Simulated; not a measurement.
CH4 on a (111) slab of ZrN (Fm-3m (No. 225)), 6 planes, outer planes Zr (top) and N (bottom), 1 a cell of 36.0 Å², relaxed and still whole (its atoms last):

```
CELL_PARAMETERS angstrom
6.44759 0.00000 0.00000
-3.22380 5.58378 0.00000
0.00000 0.00000 26.35565
ATOMIC_POSITIONS crystal
N 0.16667 0.33333 0.30354
N 0.16667 0.83333 0.30354
N 0.66667 0.33333 0.30354
N 0.66667 0.83333 0.30354
Zr 0.33333 0.16667 0.35348
Zr 0.33333 0.66667 0.35348
Zr 0.83333 0.16667 0.35348
Zr 0.83333 0.66667 0.35348
N 0.50000 0.50000 0.40341
N 0.50000 0.00000 0.40341
N 0.00000 0.50000 0.40341
N 0.00000 0.00000 0.40341
Zr 0.66637 0.33366 0.45525
Zr 0.66631 0.83259 0.45529
Zr 0.16734 0.33367 0.45525
Zr 0.16666 0.83332 0.45488
N 0.83196 0.66601 0.50380
N 0.83331 0.16652 0.50366
N 0.33410 0.66602 0.50379
N 0.33402 0.16800 0.50361
Zr 0.00077 0.50137 0.55182
Zr 0.00134 0.99947 0.55188
Zr 0.49978 0.49953 0.55497
Zr 0.49822 0.99943 0.55186
C 0.50807 0.51208 0.66652
H 0.36603 0.50792 0.69008
H 0.42879 0.34431 0.64384
H 0.58317 0.67532 0.64246
H 0.65412 0.52063 0.68937
```

Computed with DFT PBE+D3(BJ), scalar-relativistic, plane waves, PAW. Cutoff 420 eV; k points 4×4×1 on the computed 29-atom cell (Γ-centred); Gaussian smearing, width 0.10 eV; no spin polarisation. The cell repeats along c with a dipole correction in the vacuum.

It binds with 0.20 eV a molecule against the clean slab and the free molecule (no zero-point or thermal terms); its shortest contact is H–Zr 2.50 Å. Take first-order desorption with no barrier to adsorption, no reaction on the face and an assumed prefactor of 10^13 s⁻¹.

(1) How long does a molecule stay at 573 K?

(2) Where does its peak lie in a desorption experiment heated at 1 K/s?

(3) Is this physisorption or chemisorption?

Answers

(1) τ = ν⁻¹·exp(E/k_BT) with k_BT = 0.0494 eV: E/k_BT = 4.1, so τ ≈ 6×10^-12 s. At about one hit a site a second (10⁻⁶ mbar) the coverage is near τ × 1 s⁻¹, so a layer needs more than atmospheric pressure.

(2) The peak obeys E/(k_B·T_p²) = (ν/β)·exp(−E/k_BT_p). Solving gives T_p ≈ 75 K (E/k_BT_p = 30.8). An error of 0.1 eV in E moves it by about 38 K, and larger molecules have larger prefactors, which lowers it.

(3) The tightest contact, C–Zr 2.94 Å, is 1.17 times the sum of covalent radii, and deformation and lateral interaction add up to +0.05 eV; about 0.05 e cross the plane between them. It lies between the two: closer or more distorted than a van der Waals contact, longer than a covalent bond.

Wall times, where recorded: PBE+D3(BJ) cell relaxation (2 atoms), 3.6 s on 4 threads; PBE+D3(BJ) single point (3 runs, 5 to 29 atoms), 2 to 24 s each on 4 threads; PBE+D3(BJ) relaxation (4 runs, 5 to 29 atoms), 30 s to 12 min each on 1 to 4 threads. They ran on Arm Neoverse V1 or Intel Xeon 6975P-C (Granite Rapids), where recorded. Launch command of the longest: `dft run input.yaml --threads 4 --pin off --max-ram 10240MiB --backend cpu --events-out ev --progress --plain --runs-dir out`. This isn't a like-for-like benchmark. Some hosts were shared, so the times are rough. The program was a development build.
